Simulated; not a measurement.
**Two inputs for CuS**

Cell: a computed structure from the Materials Project (it need not be an observed phase), atoms as given.

```cif
data_CuS
_symmetry_space_group_name_H-M 'Cmcm'
_symmetry_Int_Tables_number 63
_cell_length_a 3.7541
_cell_length_b 6.5511
_cell_length_c 16.2929
_cell_angle_alpha 90.000
_cell_angle_beta 90.000
_cell_angle_gamma 90.000
loop_
_atom_site_label
_atom_site_type_symbol
_atom_site_symmetry_multiplicity
_atom_site_Wyckoff_symbol
_atom_site_fract_x
_atom_site_fract_y
_atom_site_fract_z
Cu1 Cu 8 f 0.5000 0.8380 0.1066
Cu4 Cu 4 c 0.5000 0.8640 0.7500
S7 S 8 f 0.5000 0.5042 0.0642
S8 S 4 c 0.5000 0.8048 0.2500
```

One atom of each set is listed; the run and its k-mesh use a cell of 12 atoms with edges of 3.78, 3.78, 16.29 Å.

Reference run. All values are calculated (DFT, PBE, plane waves and PAW, scalar-relativistic, collinear spin, 420 eV cutoff, Γ-centred 14×14×3 k-points, Fermi–Dirac smearing 0.05 eV), not measured. Start moments as typed (μB): 1 on each Cu, none on the rest.

(1) The input is changed as follows: `basis.ecutwfc`: not typed → 600 eV. What happens to V_zz (10²¹ V/m²) and η?

Results:

(1) 

```csv
site,V_zz reference,η reference,V_zz changed,η changed
Cu1,0.42,0.05,0.42,0.04
Cu4,4.48,0.08,4.46,0.08
S7,19.25,0.02,19.26,0.02
S8,1.15,0.31,1.16,0.31
```

No V_zz moves by more than 0.03. SCF iterations: 18 and 18.

On the reference run: With no gap above 0.1 eV, as in a metal, the gradients converge slowly in k; expect changes of a tenth or more on a denser mesh. The start moments die out, and the run ends without spin.

Timing: of two timed runs behind this (inputs of 12 atoms), the shorter took 66 s of wall time and the longer 1.8 min, on 4 threads of Intel Xeon 6975P-C (Granite Rapids). Launch command: `dft run input.yaml --threads 4 --pin off --max-ram 10240MiB --backend cpu --events-out ev --progress --plain --runs-dir out`. The hosts were shared, so the times are rough. The program was a development build.
